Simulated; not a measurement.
BeCo (Pm-3m); volume scaled by 0.88, start moments a quarter as large.

```
Be Co
1.0
     2.49729    0.00000    0.00000
     0.00000    2.49729    0.00000
     0.00000    0.00000    2.49729
Be Co
1 1
Direct
  0.00000 0.00000 0.00000
  0.50000 0.50000 0.50000
```

The reference geometry is a structure as deposited in COD; nothing is relaxed.

Settings: PBE, 13×13×13 k mesh, Fermi–Dirac smearing of 0.05 eV. PAW means the program on its default frozen-core files. Site moments are integrated in spheres about the atoms. Start moments (μB): Co2 0.5.

Iteration by iteration:

```csv
iteration,Harris–Foulkes energy less the last (meV),density residual (eV),M (μB),∫|m| (μB)
1,-449.996,5.5e+00,0.4413,0.4773
2,1489.293,1.5e-01,0.5644,0.6147
3,1103.787,8.5e-02,0.4752,0.5328
4,499.077,1.0e-01,0.4065,0.4660
5,65.522,1.4e-01,0.3510,0.4066
6,3.827,3.0e-03,0.3258,0.3762
7,-0.034,3.1e-05,0.3135,0.3614
8,-0.036,6.2e-06,0.3109,0.3576
9,-0.004,1.7e-06,0.3051,0.3496
10,0.005,1.6e-05,0.3036,0.3477
11,0.000,3.4e-08,0.3042,0.3483
12,0.000,5.0e-09,0.3043,0.3485
13,0.000,1.7e-11,0.3043,0.3485
```

Site moments (μB): Be1 -0.01, Co2 0.32. Cell moment 0.30 μB.

The magnetic state is the one that this cell and start allow. It needn't be the compound's measured order, which may need a larger cell or be absent.

Run time: the run behind this (2 atoms in its input) took 4.5 s of wall time on one thread of Arm Neoverse V1, with a peak memory of 0.29 GiB. The command was `dft run input.yaml --threads 1 --pin off --max-ram 3072MiB --backend cpu --events-out ev --progress --plain --runs-dir out`. The host was shared with other jobs. The program was a development build.
